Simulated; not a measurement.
Input and command of a plane-wave DFT calculation:

```yaml
crystal:
  lattice:
    - [3.5987746934, 0.0, 0.0]
    - [-1.7993873467, 3.116630307, 0.0]
    - [0.0, 0.0, 26.0189521227]
  atoms:
    - { symbol: O, position: [0.6666666667, 0.3333333333, 0.288251424] }
    - { symbol: O, position: [0.0, 0.0, 0.3447177109] }
    - { symbol: Zr, position: [0.6666666667, 0.3333333333, 0.3729508544] }
    - { symbol: O, position: [0.3333333333, 0.6666666667, 0.4011839979] }
    - { symbol: O, position: [0.6666666667, 0.3333333333, 0.4576502848] }
    - { symbol: Zr, position: [0.3333333333, 0.6666666667, 0.4858834283] }
    - { symbol: O, position: [0.0, 0.0, 0.5141165717] }
    - { symbol: O, position: [0.3333333333, 0.6666666667, 0.5705828587] }
    - { symbol: Zr, position: [0.0, 0.0, 0.5988160021] }
    - { symbol: O, position: [0.6666666667, 0.3333333333, 0.6270491456] }
    - { symbol: O, position: [0.0, 0.0, 0.6835154325] }
    - { symbol: Zr, position: [0.6666666667, 0.3333333333, 0.711748576] }
basis:
  ecutwfc: 500
kpoints:
  mp_grid: { grid: [9, 9, 1] }
hamiltonian:
  xc: r2scan
scf:
  occupations: { method: gaussian, width: 0.05 }
output:
  forces: true
  eigenvalues: true
  write_density: true
  write_potential: true
  elf: true
  volumetric_format: npy
relax:
  adjacent_minimum: "off"
  f_tol: 0.02
  max_steps: 60
efield:
  axis: 3
  dipole_correction: true
  ramp_width: 0.04
```

```bash
dft run input.yaml --threads 1 --pin off --max-ram 2560MiB --backend cpu --events-out ev --progress --plain --runs-dir out
```

Processor: Arm Neoverse V2, 1 thread, on a host shared with other jobs.

How long does it run, and how much memory does it take?

About 16 min on 1 thread of Arm Neoverse V2 (shared host), peak memory 1.1 GiB. It solves 60 bands at 12 k points (the mesh reduced by the symmetry that the task leaves, which can be less than the crystal's) with about 7511 plane waves, in 206 SCF iterations over 15 ionic steps.
